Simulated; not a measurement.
Sb: the effect of functional

The system is Sb.

```xyz
2
Lattice="3.0802 0.0000 0.0000 0.0000 4.2888 0.0000 -0.0384 0.0000 4.3463" Properties=species:S:1:pos:R:3 pbc="T T T"
Sb    0.0258    1.0722    1.0482
Sb    3.0160    3.2166    3.2981
```

This isn't the form of Sb at room conditions, which is rhombohedral.

The cell isn't the ideal one: volume scaled by 0.96.

Alike in all runs:

* Program: an electronic-structure code
* Task: single point
* Potentials or basis: all-electron LAPW, scalar-relativistic
* Cutoff: 212 eV (chosen from the basis error)
* Basis error allowed: 0.001 eV/atom
* k mesh: 9 × 6 × 6
* Occupations: fermi-dirac, width 0.05 eV
* Spin: no spin polarisation

**Question.** One run gave: pressure 0.1 GPa; largest force 0.10 eV/Å. Which functional did it use?
A. LDA
B. PBEsol
C. r2SCAN

**Answer.** B.

```tsv
functional	pressure (GPa)	largest force (eV/Å)
LDA	-1.1	0.08
PBEsol	0.1	0.10
r2SCAN	1.7	0.10
```

Runs at the PBE level aren't shown here.

Wall times with 2 atoms in the input: r2SCAN single point, 30 s; PBEsol single point, 34 s; LDA single point, 38 s. They ran on one thread of Intel Xeon at 2.7 GHz. The times give a sense of scale, and aren't a controlled comparison. The hosts were shared with other jobs. The program was a development build.
